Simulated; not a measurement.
A plane-wave DFT run (scalar-relativistic PAW potentials unless the input names others): input and command.

```yaml
crystal:
  lattice:
    - [2.7469192217, 0.0, 0.0]
    - [0.0, 2.7469192217, 0.0]
    - [0.0, 0.0, 7.733823406]
  atoms:
    - { symbol: Al, position: [0.0, 0.0, 0.5] }
    - { symbol: Al, position: [0.5, 0.5, 0.225516471] }
    - { symbol: Al, position: [0.5, 0.5, 0.774483529] }
    - { symbol: Cu, position: [0.0, 0.0, 0.0] }
basis:
  ecutwfc: 420
kpoints:
  mp_grid: { grid: [18, 18, 8] }
hamiltonian:
  xc: rpbe
scf:
  occupations: { method: gaussian, width: 0.1 }
output:
  forces: true
  eigenvalues: true
  stress: true
accuracy: medium
```

```bash
dft run input.yaml --threads 1 --pin off --max-ram 2560MiB --backend cpu --events-out ev --progress --plain --runs-dir out
```

Abridged log:
```
Basis set: ecut = 420 eV, 1149 PW (Γ), exchange–correlation on 40×40×108 points (8 copies of the dense FFT grid, shifted against one another)
Bands: 18, of which v1, the nominal top of the filled ones, is band 14 counted from 1 (13 counted from 0)
Symmetry: 16 space group operations
k-points: 275 of 2592
SCF iter   1: F=—  HF=-8251.999231 eV  |F-HF|=—  |Δ(HF+E_count)|=         —  Δρ=3.74e-3  dr2=7.43e-3  ethr=1.77e-3  ⟨swp⟩=6.1  Hψ=26602  notcnv=0
SCF iter   2: F=—  HF=-8251.998646 eV  |F-HF|=—  |Δ(HF+E_count)|=   5.84e-4  Δρ=1.35e-3  dr2=1.74e-3  ethr=2.65e-5  ⟨swp⟩=2.3  Hψ=9186  notcnv=0
SCF iter   3: F=—  HF=-8251.998682 eV  |F-HF|=—  |Δ(HF+E_count)|=   3.57e-5  Δρ=1.20e-3  dr2=1.17e-3  ethr=6.22e-6  ⟨swp⟩=2.0  Hψ=6963  notcnv=0
SCF iter   4: F=—  HF=-8251.998477 eV  |F-HF|=—  |Δ(HF+E_count)|=   2.05e-4  Δρ=3.04e-4  dr2=1.26e-4  ethr=4.17e-6  ⟨swp⟩=2.0  Hψ=6853  notcnv=0
SCF iter   5: F=—  HF=-8251.998468 eV  |F-HF|=—  |Δ(HF+E_count)|=   8.89e-6  Δρ=7.08e-5  dr2=2.21e-6  ethr=4.49e-7  ⟨swp⟩=1.8  Hψ=5336  notcnv=0
SCF iter   6: F=—  HF=-8251.998702 eV  |F-HF|=—  |Δ(HF+E_count)|=   2.33e-4  Δρ=1.19e-5  dr2=5.94e-8  ethr=3.57e-10  ⟨swp⟩=3.8  Hψ=20873  notcnv=0
SCF iter   7: F=-8251.998702 eV  HF=-8251.998702 eV  |F-HF|=2.28e-9  |Δ(HF+E_count)|=   4.46e-9  Δρ=1.85e-6  dr2=3.55e-9  ethr=2.12e-10  ⟨swp⟩=2.0  Hψ=16403  notcnv=0
SCF 1 converged in 7 iterations: F = -8251.998702 eV  dr2 = 3.55e-9
SCF converged after 7 iterations
Free energy (F): -8251.998702 eV
Harris-Foulkes:  -8251.998702 eV  (|F-HF|=2.28e-9)
Internal energy: -8251.993777 eV  (E = F + TS)
E sigma→0 (E₀):  -8251.996240 eV
Entropy (-TS):   -0.004924 eV (-1.231 meV/atom)
Fermi energy:    10.498196 eV
--- Forces (eV/Å), atoms counted from 1 ---
  atom   1  Al     0.00000000     0.00000000     0.00000000
  atom   2  Al     0.00000000     0.00000000     0.08523515
  atom   3  Al     0.00000000     0.00000000    -0.08523515
  atom   4  Cu     0.00000000     0.00000000     0.00000000
--- Stress (GPa, compression-positive) ---
        7.340570       0.000000       0.000000
        0.000000       7.340570       0.000000
        0.000000       0.000000       2.366412
  P = ⅓ Tr σ = 5.6825 GPa (56.825 kbar)
```

Apart from outputs, empty bands and the relaxation, which only the reference makes, the input differs from a reference run on usual settings in hamiltonian.xc: "pbe" → "rpbe"; accuracy: not typed → "medium". The reference, at the same geometry, ended its own course with pressure 3.29 GPa, largest force 0.000 eV/Å, no gap on the mesh. This run converged in 7 SCF iterations with a total energy on another zero, pressure 5.68 GPa, largest force 0.085 eV/Å, no gap on the mesh.

The run took 15 s on 1 thread of Arm Neoverse V2, on a shared host, peak memory 0.49 GiB.